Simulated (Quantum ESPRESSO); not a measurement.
# Sr2SnO4 (I4/mmm) in Quantum ESPRESSO: reference runs

Aim: a first look at Sr2SnO4 with PBE, on the cell as given.

Program: Quantum ESPRESSO 7.5. These are calculated values, not measurements. Logs are shortened: lines on timing, memory, paths and dates and some standing lists are left out, and cuts for length are marked.

## Step 1: Starting point

Symmetry: I4/mmm, No. 139, tetragonal system. Conventional cell: a = 4.037 Å, b = 4.037 Å, c = 12.530 Å, α = 90.00°, β = 90.00°, γ = 90.00°. Around Sn (site symmetry 4/mmm) lie 6 O at 1.92 to 2.02 Å. Around Sr (site symmetry 4mm) lie 9 O at 2.51 to 2.86 Å. O (site symmetry mmm) has 2 Sn at 2.02 Å as nearest neighbours. Around O (site symmetry 4mm) lie 1 Sn at 1.92 Å.

## Step 2: Single point, PBE

The input, pw.in:

```
&CONTROL
  calculation = 'scf'
  prefix = 'pwscf'
  outdir = './tmp'
  pseudo_dir = './pseudo'
  tprnfor = .true.
  tstress = .true.
  disk_io = 'nowf'
/
&SYSTEM
  ibrav = 0
  nat = 7
  ntyp = 3
  ecutwfc = 60
  ecutrho = 480
  nbnd = 39
  occupations = 'smearing'
  smearing = 'fd'
  degauss = 0.00367493
/
&ELECTRONS
  conv_thr = 1.4d-09
  electron_maxstep = 120
  mixing_beta = 0.5
/
ATOMIC_SPECIES
Sn   118.7100 Sn_pbe_v1.uspp.F.UPF
Sr    87.6200 Sr_pbe_v1.uspp.F.UPF
O     15.9990 O.pbe-n-kjpaw_psl.0.1.UPF
CELL_PARAMETERS angstrom
  -2.0185000000    2.0185000000    6.2650000000
   2.0185000000   -2.0185000000    6.2650000000
   2.0185000000    2.0185000000   -6.2650000000
ATOMIC_POSITIONS crystal
Sn     0.0000000000    0.0000000000    0.0000000000
Sr     0.6470000000    0.6470000000    0.0000000000
Sr     0.3530000000    0.3530000000    0.0000000000
O      0.5000000000    0.0000000000    0.5000000000
O      0.0000000000    0.5000000000    0.5000000000
O      0.8470000000    0.8470000000    0.0000000000
O      0.1530000000    0.1530000000    0.0000000000
K_POINTS automatic
9 9 9 0 0 0
```

Potentials or basis: SSSP 1.3 efficiency PBE.

On the command line:

```
$ OMP_NUM_THREADS=1 mpirun -n 2 pw.x -nk 2 -in pw.in > pw.out
```

pw.out:

```text
This program is part of the open-source Quantum ESPRESSO suite
     for quantum simulation of materials; please cite
         "P. Giannozzi et al., J. Phys.:Condens. Matter 21 395502 (2009);
         "P. Giannozzi et al., J. Phys.:Condens. Matter 29 465901 (2017);
         "P. Giannozzi et al., J. Chem. Phys. 152 154105 (2020);
     in publications or presentations arising from this work. More details at

     file O.pbe-n-kjpaw_psl.0.1.UPF: wavefunction(s)  2P renormalized
     Message from routine setup:
     using ibrav=0 with symmetry is DISCOURAGED, use correct ibrav instead
[... 6 lines left out ...]
     --------------------
     sticks:   dense  smooth     PW     G-vecs:    dense   smooth      PW
     Sum        4875    2441    739               122447    43187    7217

     Using Slab Decomposition

     bravais-lattice index     =            0
     lattice parameter (alat)  =      13.0102  a.u.
     unit-cell volume          =     689.0253 (a.u.)^3
     number of atoms/cell      =            7
     number of atomic types    =            3
     number of electrons       =        58.00
     number of Kohn-Sham states=           39
     kinetic-energy cutoff     =      60.0000  Ry
     charge density cutoff     =     480.0000  Ry
     scf convergence threshold =      1.4E-09
     mixing beta               =       0.5000
     number of iterations used =            8  plain     mixing
     Exchange-correlation= SLA  PW   PBX  PBC
                           (   1   4   3   4   0   0   0)

     celldm(1)=  13.010172  celldm(2)=   0.000000  celldm(3)=   0.000000
     celldm(4)=   0.000000  celldm(5)=   0.000000  celldm(6)=   0.000000

     crystal axes: (cart. coord. in units of alat)
               a(1) = (  -0.293187   0.293187   0.909991 )
               a(2) = (   0.293187  -0.293187   0.909991 )
               a(3) = (   0.293187   0.293187  -0.909991 )

     reciprocal axes: (cart. coord. in units 2 pi/alat)
               b(1) = (  0.000000  1.705397  0.549456 )
               b(2) = (  1.705397  0.000000  0.549456 )
               b(3) = (  1.705397  1.705397  0.000000 )

     PseudoPot. # 1 for Sn read from file:
     Sn_pbe_v1.uspp.F.UPF
     Pseudo is Ultrasoft + core correction, Zval = 14.0
     Generated by new atomic code, or converted to UPF format
     Using radial grid of  891 points,  6 beta functions with:
                l(1) =   0
                l(2) =   0
                l(3) =   1
                l(4) =   1
                l(5) =   2
                l(6) =   2
     Q(r) pseudized with  6 coefficients,  rinner =    1.200   1.200   1.200
                                                       1.200   1.200

     PseudoPot. # 2 for Sr read from file:
     Sr_pbe_v1.uspp.F.UPF
     Pseudo is Ultrasoft + core correction, Zval = 10.0
     Generated by new atomic code, or converted to UPF format
     Using radial grid of  883 points,  6 beta functions with:
                l(1) =   0
                l(2) =   0
                l(3) =   1
                l(4) =   1
                l(5) =   2
                l(6) =   2
     Q(r) pseudized with  6 coefficients,  rinner =    1.400   1.400   1.400
                                                       1.400   1.400

     PseudoPot. # 3 for O  read from file:
     O.pbe-n-kjpaw_psl.0.1.UPF
     Pseudo is Projector augmented-wave + core cor, Zval =  6.0
     Generated using "atomic" code by A. Dal Corso  v.5.0.99 svn rev. 10869
     Shape of augmentation charge: BESSEL
     Using radial grid of 1095 points,  4 beta functions with:
                l(1) =   0
                l(2) =   0
                l(3) =   1
                l(4) =   1
     Q(r) pseudized with 0 coefficients

     atomic species   valence    mass     pseudopotential
     Sn               14.00   118.71000     Sn( 1.00)
     Sr               10.00    87.62000     Sr( 1.00)
     O                 6.00    15.99900     O ( 1.00)

     16 Sym. Ops., with inversion, found

   Cartesian axes

     site n.     atom                  positions (alat units)
         1        Sn     tau(   1) = (   0.0000000   0.0000000   0.0000000  )
         2        Sr     tau(   2) = (  -0.0000000  -0.0000000   1.1775278  )
         3        Sr     tau(   3) = (   0.0000000   0.0000000   0.6424534  )
         4        O      tau(   4) = (   0.0000000   0.2931869   0.0000000  )
         5        O      tau(   5) = (   0.2931869   0.0000000   0.0000000  )
         6        O      tau(   6) = (   0.0000000   0.0000000   1.5415241  )
         7        O      tau(   7) = (   0.0000000   0.0000000   0.2784571  )

     number of k points=    75  Fermi-Dirac smearing, width (Ry)=  0.0037
                       cart. coord. in units 2pi/alat
        k(    1) = (   0.0000000   0.0000000   0.0000000), wk =   0.0027435
        k(    2) = (   0.1894885   0.1894885   0.0000000), wk =   0.0109739
        k(    3) = (   0.3789771   0.3789771   0.0000000), wk =   0.0109739
        k(    4) = (   0.5684656   0.5684656   0.0000000), wk =   0.0109739
        k(    5) = (   0.7579541   0.7579541   0.0000000), wk =   0.0109739
        k(    6) = (   0.1894885   0.0000000   0.0610507), wk =   0.0219479
[... 67 lines left out ...]
        k(   74) = (   0.0000000   0.0000000   0.4884055), wk =   0.0054870
        k(   75) = (  -0.0000000   1.5159082  -0.0000000), wk =   0.0109739

     Dense  grid:   122447 G-vectors     FFT dimensions: (  96,  96,  96)

     Smooth grid:    43187 G-vectors     FFT dimensions: (  72,  72,  72)

     Initial potential from superposition of free atoms

     starting charge      56.9326, renormalised to      58.0000

     negative rho (up, down):  1.291E-01 0.000E+00
     Starting wfcs are   51 randomized atomic wfcs
     Checking if some PAW data can be deallocated...

     Self-consistent Calculation

     iteration #  1     ecut=    60.00 Ry     beta= 0.50
     Davidson diagonalization with overlap
     ethr =  1.00E-02,  avg # of iterations =  2.2

     negative rho (up, down):  1.277E-01 0.000E+00
[... 94 lines left out ...]
     iteration # 12     ecut=    60.00 Ry     beta= 0.50
     Davidson diagonalization with overlap
     ethr =  4.04E-12,  avg # of iterations =  3.0

     negative rho (up, down):  1.317E-01 0.000E+00

     End of self-consistent calculation

          k = 0.0000 0.0000 0.0000 (  5397 PWs)   bands (ev):

   -23.8801 -23.8160 -11.2059 -11.1918 -10.0736 -10.0160 -10.0160  -8.9860
    -7.2968  -6.6281  -5.8803  -5.8803  -5.8148  -5.8148  -5.4694  -5.4269
    -4.5317   4.1550   4.1550   5.5018   5.8970   7.4448   7.8598   7.8598
     8.1023   8.1029   8.1029   8.4683   8.4683  12.3985  14.1431  14.2483
    15.0330  15.7362  15.7362  16.0535  16.3768  16.6128  17.2545
[... 211 lines left out ...]
   -23.8324 -23.8138 -10.9851 -10.4323 -10.1312 -10.0459 -10.0447  -8.0338
    -7.8691  -7.2941  -6.7298  -6.0867  -5.9265  -5.7630  -5.6302  -5.5794
    -5.5003   1.5105   6.0334   6.4985   6.9655   6.9718   7.5499   7.7456
     8.4889   8.6089   8.6211   8.8291   8.9545  13.9271  14.6278  15.4296
    16.0940  16.6802  17.2566  17.7952  18.1544  18.2960  18.4482

          k =-0.0000-0.0000 0.1221 (  5393 PWs)   bands (ev):

   -23.8784 -23.8177 -11.2059 -11.1891 -10.0736 -10.0159 -10.0159  -9.0099
    -7.2907  -6.5687  -5.8917  -5.8917  -5.8032  -5.8032  -5.4665  -5.4270
    -4.5896   4.1584   4.1584   5.5286   5.9213   7.4505   7.8295   7.8295
     8.0281   8.1311   8.1311   8.4583   8.4583  12.5229  13.9534  14.3213
    15.2563  15.8004  15.8004  15.9592  16.0749  16.8827  17.2159
[... 43 lines left out ...]
   -23.8346 -23.8170 -11.0062 -10.5624 -10.1249 -10.0438 -10.0377  -8.1826
    -7.7741  -7.3741  -6.4521  -5.9738  -5.9395  -5.8256  -5.6068  -5.5124
    -5.4023   1.7406   5.9044   6.5508   6.7994   7.1450   7.2780   7.5600
     8.2224   8.5079   8.6464   8.6844   8.8443  14.3561  14.4386  15.7063
    16.2305  16.8854  17.0319  17.2533  17.8440  18.1591  18.3225

          k =-0.0000-0.3790 0.2442 (  5415 PWs)   bands (ev):

   -23.8633 -23.8217 -11.1851 -11.0373 -10.0861 -10.0256 -10.0140  -8.9318
    -7.4334  -6.6539  -6.0552  -5.8817  -5.7811  -5.7458  -5.4837  -5.4300
    -4.8433   3.7666   4.2727   5.6335   6.7071   6.9040   7.5993   7.6501
     7.8296   7.9973   8.2120   8.2833   8.6722  13.7794  14.0888  15.0703
    15.6609  15.9883  16.1939  16.7317  16.7422  17.5444  17.6331
[... 155 lines left out ...]
   -23.8737 -23.8225 -11.2059 -11.1824 -10.0736 -10.0158 -10.0158  -9.0660
    -7.2877  -6.3911  -5.9122  -5.9122  -5.7825  -5.7825  -5.4597  -5.4270
    -4.7551   4.1671   4.1671   5.6003   5.9846   7.4650   7.7718   7.7718
     7.8463   8.1813   8.1813   8.4352   8.4352  12.8444  13.6419  14.4910
    15.4570  15.6565  15.9798  15.9798  16.1358  17.0080  17.1127

          k =-0.0000-0.1895 0.3053 (  5429 PWs)   bands (ev):

   -23.8677 -23.8254 -11.1897 -11.1482 -10.0772 -10.0185 -10.0152  -9.0675
    -7.3330  -6.3191  -5.9547  -5.9128  -5.7728  -5.7634  -5.4633  -5.4488
    -4.8926   4.0257   4.2019   5.6540   6.2717   7.2910   7.6019   7.6946
     7.8221   8.1466   8.2979   8.3831   8.4448  13.2854  13.6589  14.6712
    15.3833  15.8038  16.1484  16.3449  16.3578  17.1665  17.1770
[... 75 lines left out ...]
   -23.8338 -23.8319 -11.0629 -10.8130 -10.1083 -10.0356 -10.0254  -8.6823
    -7.4729  -7.1486  -5.9400  -5.8741  -5.8424  -5.8393  -5.6330  -5.5081
    -5.2980   2.3828   5.9958   6.1813   6.4586   6.6728   7.1888   7.4141
     7.8280   8.3894   8.4097   8.6160   8.8628  14.4826  14.5748  15.6355
    16.0389  16.2773  16.5397  17.1953  17.5675  17.5976  18.3251

          k =-0.0000-0.0000 0.3663 (  5421 PWs)   bands (ev):

   -23.8669 -23.8293 -11.2060 -11.1749 -10.0736 -10.0157 -10.0157  -9.1234
    -7.2977  -6.1204  -5.9295  -5.9295  -5.7650  -5.7650  -5.4548  -5.4271
    -5.0020   4.1769   4.1769   5.6899   6.0609   7.4817   7.6445   7.7220
     7.7220   8.2160   8.2160   8.4160   8.4160  13.2579  13.3922  14.4618
    15.2866  16.0138  16.2225  16.2293  16.2293  16.9418  16.9796
[... 51 lines left out ...]
   -23.8568 -23.8364 -11.1868 -11.1423 -10.0772 -10.0184 -10.0151  -9.1330
    -7.3476  -6.0549  -5.9304  -5.8239  -5.7550  -5.6542  -5.5152  -5.4744
    -5.2851   4.0628   4.2146   5.7771   6.2940   7.2306   7.5448   7.6417
     7.6905   8.1657   8.3710   8.3757   8.4240  13.4312  14.0373  14.0418
    15.6162  16.3166  16.3207  16.4571  16.5175  17.0171  17.1691

     the Fermi energy is    11.0425 ev

!    total energy              =    -470.78540609 Ry
     estimated scf accuracy    <          4.8E-10 Ry
     smearing contrib. (-TS)   =      -0.00000000 Ry
     internal energy E=F+TS    =    -470.78540609 Ry

     The total energy is F=E-TS. E is the sum of the following terms:
     one-electron contribution =    -146.84500773 Ry
     hartree contribution      =     112.55079770 Ry
     xc contribution           =    -114.80193498 Ry
     ewald contribution        =    -283.63798201 Ry
     one-center paw contrib.   =     -38.05127907 Ry

     convergence has been achieved in  12 iterations

     negative rho (up, down):  1.317E-01 0.000E+00

     Forces acting on atoms (cartesian axes, Ry/au):

     atom    1 type  1   force =    -0.00000000   -0.00000000    0.00000000
     atom    2 type  2   force =     0.00000000   -0.00000000   -0.00973284
     atom    3 type  2   force =    -0.00000000   -0.00000000    0.00973284
     atom    4 type  3   force =     0.00000000    0.00000000    0.00000000
     atom    5 type  3   force =     0.00000000    0.00000000    0.00000000
     atom    6 type  3   force =     0.00000000   -0.00000000   -0.15264665
     atom    7 type  3   force =     0.00000000   -0.00000000    0.15264665

     Total force =     0.216313     Total SCF correction =     0.000011

     Computing stress (Cartesian axis) and pressure

     negative rho (up, down):  1.317E-01 0.000E+00
          total   stress  (Ry/bohr**3)                   (kbar)     P=      113.53
   0.00053126   0.00000000   0.00000000           78.15        0.00        0.00
  -0.00000000   0.00053126   0.00000000           -0.00       78.15        0.00
   0.00000000   0.00000000   0.00125276            0.00        0.00      184.29

=------------------------------------------------------------------------------=
   JOB DONE.
=------------------------------------------------------------------------------=
```

Wall time 7.7 min (2 MPI ranks of AMD EPYC 7R43 (Zen 3), shared host); peak memory 0.9 GiB.

Results:

| Item | Value |
| --- | --- |
| Free energy | -6405.3618 eV |
| Pressure | 11.4 GPa |
| Largest force | 3.925 eV/Å |
| Band gap on the k mesh | 3.37 eV, indirect (least direct gap 3.93 eV) |

Forces in eV/Å, atoms in the order of the input:
```
Sn   0.000  0.000  0.000
Sr   0.000  0.000 -0.250
Sr   0.000  0.000  0.250
O    0.000  0.000  0.000
O    0.000  0.000  0.000
O    0.000  0.000 -3.925
O    0.000  0.000  3.925
```

Levels at points of the mesh, in eV from the valence-band top:
```csv
k point,band 25,band 26,band 27,band 28,band 29,band 30,band 31,band 32,band 33,band 34
"(0.00, 0.00, 0.00)",-0.92,-0.92,-0.92,-0.56,-0.56,3.37,5.12,5.22,6.01,6.71
```

Caveat: spin-orbit coupling is left out, which moves the levels of the heavy elements; an odd mesh through Γ misses points on the zone boundary, where band edges often lie; forces of over 1 eV/Å show positions far from the minimum, so gaps and moduli don't describe the material at rest.
